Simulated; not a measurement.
Defect calculation, host InSe

Theory: DFT PBE+D3(BJ), scalar-relativistic, plane waves, PAW. (420 eV cutoff, 2×2×2 k-mesh, shifted by half a step, Gaussian smearing of 0.02 eV, collinear spin in charge +1, -1 alone)

Host crystal, relaxed:

```yaml
crystal:
  lattice:
    - [2.01820, 1.16521, 8.30333]
    - [-2.01820, 1.16521, 8.30333]
    - [0.00000, -2.33041, 8.30333]
  atoms:
    - { symbol: In, position: [0.00005, 0.00005, 0.00005] }
    - { symbol: In, position: [0.11218, 0.11218, 0.11218] }
    - { symbol: Se, position: [0.61514, 0.61514, 0.61514] }
    - { symbol: Se, position: [0.83034, 0.83034, 0.83034] }
```

Supercell of 28 atoms, rows in host cell vectors: -1 2 0; 0 -1 2; 2 0 -1. Atoms relax at the host's cell from a start displaced at random by 0.05 Å near the defect, so other minima may exist. The cell is small, so energies carry finite-size errors of tenths of an eV. The host's Kohn–Sham gap is 0.30 eV. Atoms are taken from and returned to the elements' standard states. Charged cells are corrected for image charges with the computed static dielectric tensor (mean 11.8) and aligned with the host's potential at far atoms (alignment terms reach 0.10 eV; the program doubts the alignment in some charges, where it is up to 0.10 eV). No band-filling term is added, and the Fermi level counts from the host's valence band top.

Spin-orbit coupling is left out, which matters for the bands and energies of heavy elements.

The defect is a foreign atom on an In site at (0.000, 0.000, 0.000) of the host cell.

| charge | E_f at the valence band top (eV) | over the neutral state (eV) | moment (μB) | largest move (Å) | atoms near the site |
| --- | --- | --- | --- | --- | --- |
| +1 | 1.03 | 0.42 | 0.49 | 0.28 | 3 Se at 2.77 Å, 1 In at 2.84 Å |
| 0 | 0.62 | 0.00 | 0.00 | 0.26 | 3 Se at 2.77 Å, 1 In at 2.83 Å |
| -1 | 1.83 | 1.21 | 1.00 | 0.25 | 3 Se at 2.87 Å, 1 In at 2.96 Å |

Among the charges computed the stable one is 0 at the valence band top and stays so across the gap. In charge +1, -1 the extra carrier would gain by moving to a band edge of the host, so it isn't bound in the gap. In charge +1 the cell has partly filled bands: a level of the defect may be part filled, the carrier may sit in the host's bands, or levels may cross between the k points, so transitions that involve it are doubtful. Other sites of the defect weren't tried. Fractional moments come from partly filled bands of the small cell.

Which element is it? Judge by the nearest distance in charge 0 and covalent radii.
A. Li
B. Tl
C. Ni
D. Al
E. B

B. The nearest neighbour is Se at 2.77 Å, and the summed covalent radii with Se are 2.41 Å for Al, 2.04 Å for B, 2.48 Å for Li, 2.44 Å for Ni, 2.65 Å for Tl, so Tl fits best. Bonds can miss such sums by a tenth of an ångström or more.

Wall time of the runs with 28 atoms in the input, where recorded: PBE+D3(BJ) single point, 4.8 s; PBE+D3(BJ) relaxation (3 runs), 56 s to 3.1 min each. They ran on 4 threads of AMD EPYC 9R45 (Zen 5). Launch command: `dft run input.yaml --threads 4 --pin off --max-ram 10240MiB --backend cpu --events-out ev --progress --plain --runs-dir out`. This isn't a like-for-like benchmark. The machines were shared, so the times are rough. The program was a development build.
